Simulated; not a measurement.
BeB2, 3 atoms in the cell. Symmetry: P6/mmm, No. 191, hexagonal system. The conventional cell has a = 2.930 Å, b = 2.930 Å, c = 2.877 Å, α = 90.00°, β = 90.00°, γ = 120.00°. B (site symmetry -6m2) has 3 B at 1.69 Å as nearest neighbours. Be (site symmetry 6/mmm) is surrounded by 12 B at 2.22 Å. The cell comes from a database or a generator and needn't be the stable form of this composition.

* Program: an electronic-structure code
* Task: relaxation of cell and atoms
* Functional: r2SCAN
* Potentials or basis: built-in PAW
* Cutoff: 500 eV (not typed: the program's choice for these potentials)
* k mesh: 10 × 10 × 9
* Occupations: fermi-dirac, width 0.05 eV
* Spin: no spin polarisation
* Target pressure: 2 GPa
* Target pressure (GPa): 2

Potentials or basis: built-in PAW.

Run with:

```sh
$ dft run input.yaml --threads 2 --pin off --max-ram 5632MiB --backend cpu --events-out ev --progress --plain --runs-dir out
```

Hardware: 2 threads of Arm Neoverse V2, with other jobs on the host.

Q: How long does it take, and how much memory?

A: Run time: 4.8 s on 2 threads of Arm Neoverse V2 (shared host), peak memory 0.35 GiB. Counts: scf iterations 24, plane waves 539, k points 70, bands 8, ion steps 5.
